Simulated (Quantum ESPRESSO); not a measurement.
## CsH in Quantum ESPRESSO: the effect of functional

CsH:

```
CELL_PARAMETERS angstrom
0.00000 3.18800 3.18800
3.18800 0.00000 3.18800
3.18800 3.18800 0.00000
ATOMIC_POSITIONS crystal
Cs 0.00000 0.00000 0.00000
H 0.50000 0.50000 0.50000
```

Alike in all runs:

| Property | Result |
| --- | --- |
| Program | Quantum ESPRESSO 7.5 |
| Task | dielectric tensor |
| Cutoff | 612 eV |
| Density cutoff | 4898 eV |
| k mesh | 6 × 6 × 6, shifted |
| Occupations | fermi-dirac, width 0.05 eV |
| Spin | no spin polarisation |

```csv
functional,potentials or basis,pressure (GPa),dielectric constant (mean)
LDA,GBRV 1.5 LDA,-1.3,3.27
PBEsol,GBRV 1.5 PBEsol,-0.6,3.17
WC,GBRV 1.5 PBE,-0.6,3.14
BLYP,GBRV 1.5 PBE,?,?
AM05,GBRV 1.5 PBE,0.1,3.11
```

What does the run with functional BLYP give?

Pressure 1.0 GPa; dielectric constant 2.95 mean.

Caveats: the potentials were made for another functional, which shifts forces and pressure (some runs).

Runs at the PBE level aren't shown here.

Time and hardware: 5 timed runs behind this (inputs of 2 atoms) needed 75 to 83 s of wall time each (median 79 s), on one thread of AMD EPYC 7R43 (Zen 3). The hosts were shared with other jobs, which can slow a run.
